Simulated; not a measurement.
Bulk crystal (SrTiO3) after relaxation:

```yaml
crystal:
  lattice:
    - [3.89112, 0.00000, 0.00000]
    - [0.00000, 3.89112, 0.00000]
    - [0.00000, 0.00000, 3.89112]
  atoms:
    - { symbol: Sr, position: [0.00000, 0.00000, 0.00000] }
    - { symbol: Ti, position: [0.50000, 0.50000, 0.50000] }
    - { symbol: O, position: [0.00000, 0.50000, 0.50000] }
    - { symbol: O, position: [0.50000, 0.00000, 0.50000] }
    - { symbol: O, position: [0.50000, 0.50000, 0.00000] }
```

Miller indices refer to the conventional cell of Pm-3m (No. 221), a = 3.891 Å, b = 3.891 Å, c = 3.891 Å, α = 90.00°, β = 90.00°, γ = 90.00°. The bulk's gap is 1.85 eV.

The (110) slab of 7 planes, 8.3 Å thick with 15 Å of vacuum as cut; outer planes SrTiO (top) and SrTiO (bottom).

Theory: DFT PBEsol, scalar-relativistic, plane waves, PAW. Plane waves to 420 eV, a k mesh through Γ of 7×5×1 on the computed 18-atom cell and Gaussian smearing (0.05 eV); no spin polarisation. A dipole correction removes the field between periodic images along c.

The slab isn't stoichiometric (Sr2Ti2O5), so its surface energy depends on the chemical potentials and isn't given. This cut of an insulator is polar or leaves open shells, so the slab is metallic here; real surfaces compensate by reconstruction or adsorbates.

Results for the relaxed slab:

For the relaxed slab, the gap of the slab on the mesh is none (metal or semimetal) and the work function is 2.83 eV.

Relaxation lowers the energy by 0.500 J/m² a face; the largest move is 0.400 Å.

```
plane (bottom to top) atoms spacing to next, bulk (Å) relaxed (Å) change (%) rumpling (Å)
                    1  SrTiO                      1.376        1.281        -6.9         0.626
                    2     O2                      1.376        1.560       +13.4         0.000
                    3  SrTiO                      1.376        1.344        -2.3         0.178
                    4     O2                      1.376        1.344        -2.3         0.000
                    5  SrTiO                      1.376        1.560       +13.4         0.178
                    6     O2                      1.376        1.281        -6.9         0.000
                    7  SrTiO                                                             0.626
```

Spin polarisation was left out, and a magnetic state may lie lower. In some of the runs charge leaks into the vacuum, so their work functions can be off.

Cost: 7 of the runs behind this needed 3.4 s to 1.8 min of wall time each (median 7.9 s), on 1 to 4 threads of AMD EPYC 7R43 (Zen 3) or AMD EPYC 9R45 (Zen 5), where recorded. For example: PBEsol single point (2 runs, 5 to 18 atoms), 7.9 to 17 s each on 1 to 2 threads; PBEsol cell relaxation (5 atoms), 21 s on one thread; PBEsol relaxation (18 atoms), 1.8 min on 2 threads. Launch command of the longest: `dft run input.yaml --threads 2 --pin off --max-ram 5120MiB --backend cpu --events-out ev --progress --plain --runs-dir out`. Each time covers all that its run computed. Some hosts were shared, so the times are rough. The program was a development build.
